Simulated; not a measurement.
TePtSe:

```
CELL_PARAMETERS angstrom
3.90767 0.00000 0.00000
-1.95383 3.38414 0.00000
0.00000 0.00000 5.34241
ATOMIC_POSITIONS crystal
Pt 0.33333 0.66667 0.99249
Te 0.00000 0.00000 0.25261
Se 0.66667 0.33333 0.75490
```

The cell comes from a database or a generator and needn't be the stable form of this composition.

Base run:

* Program: an electronic-structure code
* Functional: r2SCAN
* Potentials or basis: all-electron LAPW, scalar-relativistic
* Cutoff: 273 eV (chosen from the basis error)
* Basis error allowed: 0.002 eV/atom
* k mesh: 8 × 8 × 5
* Occupations: fermi-dirac, width 0.05 eV
* Spin: no spin polarisation

Its results: pressure 0.1 GPa; largest force 0.016 eV/Å.

Problem. The run is repeated on the same cell with these changes: functional from r2SCAN to LDA. What comes out?

Solution. Pressure -4.5 GPa; largest force 0.232 eV/Å.

Wall time of the runs with 3 atoms in the input: LDA band structure, 36 s; r2SCAN band structure, 42 s. They ran on 2 threads of Arm Neoverse V2. Each time covers all that its run computed. The hosts were shared, and the program was a development build.
